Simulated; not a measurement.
# Na3P with arsenic replacing P: gradients before and after relaxing the atoms

Start: a supercell of Na3P (space group P6_3/mmc) built from an entry of the Crystallography Open Database (COD), with all atoms left at the host's positions.

Space group P-62m (No. 189); a = 8.6256, c = 8.7970 Å, γ = 120.00°.

| site | Wyckoff | site symmetry | x | y | z |
| --- | --- | --- | --- | --- | --- |
| Na1 | 3f | m2m | 0.6667 | 0.6667 | 0.0000 |
| Na4 | 3g | m2m | 0.6667 | 0.6667 | 0.5000 |
| Na7 | 2e | 3.m | 0.0000 | 0.0000 | 0.3330 |
| Na8 | 4h | 3.. | 0.3333 | 0.6667 | 0.3330 |
| Na10 | 6i | ..m | 0.0000 | 0.6667 | 0.8330 |
| As | 1a | -62m | 0.0000 | 0.0000 | 0.0000 |
| P20 | 2c | -6.. | 0.3333 | 0.6667 | 0.0000 |
| P22 | 3g | m2m | 0.0000 | 0.6667 | 0.5000 |

One atom of each set is listed.

Computed with an electronic-structure code: DFT, PBE, plane waves and PAW, scalar-relativistic, 420 eV cutoff, Γ-centred 3×3×2 k-points, Fermi–Dirac smearing 0.01 eV.

The largest force at the start is 0.16 eV/Å. Relaxing the ions at fixed cell moves them by 0.041 Å at most (atom 17, Na) and 0.028 Å rms. End positions:

Na1 (0.6622, 0.6622, 0.0000)
Na4 (0.6664, 0.6664, 0.5000)
Na7 (0.0000, 0.0000, 0.3329)
Na8 (0.3333, 0.6667, 0.3294)
Na10 (0.0000, 0.6657, 0.8284)
As (0.0000, 0.0000, 0.0000)
P20 (0.3333, 0.6667, 0.0000)
P22 (0.0000, 0.6664, 0.5000)

| site | moved (Å) | first shell before | first shell after | V_zz before (10²¹ V/m²) | η before |
| --- | --- | --- | --- | --- | --- |
| Na1 | 0.039 | 2 P at 2.88 Å, 1 As at 2.88 Å | 2 P at 2.86 Å, 1 As at 2.91 Å; also 2 Na at 3.21 Å | 2.07 | 0.01 |
| Na4 | 0.002 | 3 P at 2.88 Å | 3 P at 2.87–2.88 Å | 2.07 | 0.00 |
| Na7 | 0.001 | 1 As at 2.93 Å, 1 Na at 2.94 Å, 3 P at 3.23 Å; also 6 Na at 3.22–3.23 Å | 1 As at 2.93 Å, 1 Na at 2.94 Å, 3 P at 3.23 Å; also 6 Na at 3.21–3.23 Å | -0.66 | 0.00 |
| Na8 | 0.032 | 4 P at 2.93–3.23 Å, 1 Na at 2.94 Å; also 6 Na at 3.22–3.23 Å | 4 P at 2.90–3.24 Å; also 7 Na at 3.00–3.24 Å | -0.67 | 0.00 |
| Na10 | 0.041 | 3 P at 2.93–3.23 Å, 1 Na at 2.94 Å, 1 As at 3.23 Å; also 6 Na at 3.22–3.23 Å | 3 P at 2.89–3.24 Å, 1 As at 3.25 Å; also 7 Na at 3.02–3.27 Å | -0.66 | 0.03 |
| As | 0.000 | 11 Na at 2.88–3.23 Å | 11 Na at 2.91–3.25 Å | 1.43 | 0.00 |
| P20 | 0.000 | 11 Na at 2.88–3.23 Å | 11 Na at 2.86–3.24 Å | 0.60 | 0.00 |
| P22 | 0.002 | 11 Na at 2.88–3.23 Å | 11 Na at 2.87–3.24 Å | 0.57 | 0.01 |

**Question.** What are V_zz and η after the relaxation?

**Answer.** 

```
site  V_zz after  η after  change of V_zz
 Na1        2.09     0.13           +0.02
 Na4        2.07     0.01            0.00
 Na7       -0.68     0.00           -0.02
 Na8       -0.81     0.00           -0.14
Na10       -0.83     0.01           -0.17
  As        1.42     0.00           -0.01
 P20        0.70     0.00           +0.10
 P22        0.41     0.05           -0.16
```

The largest change of V_zz is on Na10, from -0.66 to -0.83. In per cent, |V_zz| changes by 0 to +25 on Na, -1 on As, -27 to +18 on P (all sites that start above 0.5). The host's own positions weren't relaxed first, so part of the change far from the defect can be the host's relaxation.

The defect repeats with the cell of 24 atoms, so it feels its images: sites between two images don't show the values beside a lone defect, and zeros or small values of η there can come from the images' arrangement. Na and P carry a gradient in the pure host already, so the values there aren't the defect's effect alone. With a gap of 0.4 eV on this mesh, small gradients can still move by 0.1 × 10²¹ V/m² or more as the k-mesh gets denser.
Before: The neighbours have not yet relaxed around the defect (largest force 0.16 eV/Å), so a real crystal will differ.
After: The relaxation keeps the site symmetry -62m of the start, so the impurity can't leave its site; a start off the site could end lower.

Run times: of two timed runs behind this (inputs of 24 atoms), the shorter took 93 s of wall time and the longer 2.7 min, on one thread of Intel Xeon at 2.5 GHz (Skylake/Cascade Lake). Launch command: `dft run input.yaml --threads 1 --pin off --max-ram 3072MiB --backend cpu --events-out ev --progress --plain --runs-dir out`. The machines were shared, and the program was a development build.
